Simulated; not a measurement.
Write the native input for the program that does the following.

```
Task                                : band structure
Functional                          : r2SCAN
Potentials or basis                 : built-in PAW
Cutoff                              : 500 eV (not typed: the program's choice for these potentials)
k mesh                              : 8 × 8 × 8
Occupations                         : fermi-dirac, width 0.05 eV
Spin                                : spin-orbit coupling, no magnetisation
Path                                : [["G", "X", "Y", "S", "G", "Z", "S1", "N", "P", "Y1", "Z"], ["X", "P"]]
Points for each segment of the path : 14
```

Ge2Mo:

```
CELL_PARAMETERS angstrom
-1.66010 1.66010 4.09319
1.66010 -1.66010 4.09319
1.66010 1.66010 -4.09319
ATOMIC_POSITIONS crystal
Mo 0.00000 0.00000 0.00000
Ge 0.33833 0.33833 0.00000
Ge 0.66167 0.66167 0.00000
```

The cell comes from a database or a generator and needn't be the stable form of this composition.

The input as run:

input.yaml

```yaml
crystal:
  lattice:
    - [-1.6600964644, 1.6600964644, 4.0931896642]
    - [1.6600964644, -1.6600964644, 4.0931896642]
    - [1.6600964644, 1.6600964644, -4.0931896642]
  atoms:
    - { symbol: Mo, position: [0.0, 0.0, 0.0] }
    - { symbol: Ge, position: [0.33832571, 0.33832571, 0.0] }
    - { symbol: Ge, position: [0.66167429, 0.66167429, 0.0] }
hamiltonian:
  xc: r2scan
  pseudopotentials: { kind: paw_fr }
magnetization:
  noncollinear: true
  spin_orbit: true
kpoints:
  mp_grid: { grid: [8, 8, 8] }
  band_path:
    path:
      - [[0.0, 0.0, 0.0], [-0.5, 0.5, 0.0], [-0.5, 0.5, -0.082245646], [-0.291122823, 0.291122823, -0.291122823], [0.0, 0.0, 0.0], [0.5, 0.5, -0.5], [0.291122823, 0.708877177, -0.708877177], [0.0, 0.5, -0.5], [-0.25, 0.75, -0.25], [0.082245646, 0.917754354, -0.5], [0.5, 0.5, -0.5]]
      - [[-0.5, 0.5, 0.0], [-0.25, 0.75, -0.25]]
    npoints: 14
scf:
  occupations: { method: fermi_dirac, width: 0.05 }
  n_extra_bands: 7
output:
  forces: true
  stress: true
  eigenvalues: true
  fatbands: true
```

Potentials or basis: built-in PAW.

Run with:

```bash
$ dft run input.yaml --threads 2 --pin off --max-ram 5632MiB --backend cpu --events-out ev --progress --plain --runs-dir out
```

It gave:

```
Pressure               : 0.0 GPa
Band gap on the k mesh : none (metal or under the smearing width)
```

Caveat: the PAW data sets come from PBE, with cores solved anew for the run's functional, which leaves a small shift of forces and pressure.

Wall time 2.1 min on 2 threads of Arm Neoverse V1, with other jobs on the host, peak memory 0.77 GiB.
